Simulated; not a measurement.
# YMg, one cell by several methods

```
Y Mg
1.0
     3.80858    0.00000    0.00000
     0.00000    3.80858    0.00000
     0.00000    0.00000    3.80858
Y Mg
1 1
Direct
  0.00000 0.00000 0.00000
  0.50928 0.50928 0.50000
```

Atom numbers follow the list: Y1, Mg2.

The cell is the one relaxed in the Materials Project (mp-615), not relaxed further here; entries there can be hypothetical. The listed cell was then made from it by scaling, straining or moving an atom.

Spin polarisation is left out, and whether a magnetic state lies lower isn't shown here.

All numbers are computed: DFT, r2SCAN, PAW with the program's default frozen-core files, scalar-relativistic; DFT, r2SCAN, all-electron PAW with datasets made for the crystal, scalar-relativistic; DFT, r2SCAN, all-electron LAPW, scalar-relativistic.

For PAW: a Γ-centred 9×9×9 k mesh, Fermi–Dirac smearing of 0.08 eV, cutoff 500 eV, no spin polarisation; the PAW files were made with PBE, and the program remakes their frozen cores for this functional. The crystal-made all-electron datasets (AE datasets) take a cutoff of 200 eV at this cell. LAPW targets a basis error of 0.25 meV/atom. The runs share mesh, smearing and spin set-up. Plane-wave (PAW) pressures include the program's estimate of the Pulay term.

Stress and pressure are positive in compression.

The change that made this cell: atom 2 (Mg) moved by (0.0354, 0.0354, 0.0000) Å.

```
              quantity     PAW  AE datasets    LAPW
        pressure (GPa)    0.24         0.25    0.24
 force on Y1, x (eV/Å)   0.132        0.132   0.132
force on Mg2, x (eV/Å)  -0.132       -0.132  -0.132
```

PAW's pressure differs from the LAPW value by about 0.01 GPa or less. Datasets made for the crystal and LAPW share parts of one code, so their agreement isn't an independent check.

Time and hardware: 3 timed runs behind this (inputs of 2 atoms) took 11 to 24 s of wall time each, on one thread (processor not recorded). The program was a development build.
